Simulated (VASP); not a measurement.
Wanted: the native input for a VASP 6.6.1 run.

```
Task                   : single point
Functional             : r2SCAN
Potentials or basis    : VASP PAW PBE potentials, release 64 (La, N)
Cutoff                 : 520 eV
k mesh                 : 6 × 6 × 4
Occupations            : gaussian, width 0.01 eV
Spin                   : no spin polarisation
Dipole correction      : no
Further INCAR settings : ALGO = Normal; EDIFF = 1e-07; NBANDS = 24
```

Crystal: LaN.

```
CELL_PARAMETERS angstrom
4.13622 0.00000 0.00000
-2.06811 3.58207 0.00000
0.00000 0.00000 5.92259
ATOMIC_POSITIONS crystal
La 0.33333 0.66667 0.99755
La 0.66667 0.33333 0.49755
N 0.33333 0.66667 0.41245
N 0.66667 0.33333 0.91245
```

The cell comes from a database or a generator and needn't be the stable form of this composition.

These files were run (other wordings do the same):

POSCAR

```
LaN
1.0
    4.1362225300      0.0000000000      0.0000000000
   -2.0681112700      3.5820737900      0.0000000000
    0.0000000000      0.0000000000      5.9225931000
La N
2 2
Direct
    0.3333333302      0.6666666685      0.9975476603
    0.6666666708      0.3333333287      0.4975476603
    0.3333333302      0.6666666685      0.4124523395
    0.6666666708      0.3333333287      0.9124523395
```

INCAR.step1

```
PREC = Accurate
ENCUT = 520
ISMEAR = 0
SIGMA = 0.01
LREAL = F
LASPH = T
NELM = 100
NBANDS = 24
GGA = PE
ALGO = Normal
EDIFF = 1E-4
LWAVE = T
LCHARG = F
```

INCAR.step2

```
PREC = Accurate
ENCUT = 520
EDIFF = 1E-7
ISMEAR = 0
SIGMA = 0.01
LREAL = F
LASPH = T
NELM = 100
ALGO = Normal
ISIF = 2
LWAVE = F
LCHARG = F
METAGGA = R2SCAN
LMIXTAU = T
NBANDS = 24
ISTART = 1
```

KPOINTS

```
regular mesh
0
Gamma
  6 6 4
```

Potentials or basis: VASP PAW PBE potentials, release 64 (La, N).

The run is started by

```console
$ cat potpaw_PBE.64/La/POTCAR potpaw_PBE.64/N/POTCAR > POTCAR
$ cp INCAR.step1 INCAR
$ mpirun -np 1 vasp_std > vasp.out
$ cp INCAR.step2 INCAR
$ mpirun -np 1 vasp_std > vasp.out
```

It gave:

| Property | Result |
| --- | --- |
| Pressure | -0.1 GPa |
| Largest force | 0.021 eV/Å |
| Band gap on the k mesh | 1.47 eV, indirect (least direct gap 1.83 eV) |

Caveat: the PAW data sets were made with another functional, which shifts forces and pressure a little; spin-orbit coupling is left out, which moves the levels of the heavy elements.

Run time: 5.4 min on 1 thread of Intel(R) Xeon(R) Platinum 8375C CPU @ 2.90GHz (Ice Lake) (shared host), peak memory 0.24 GiB.
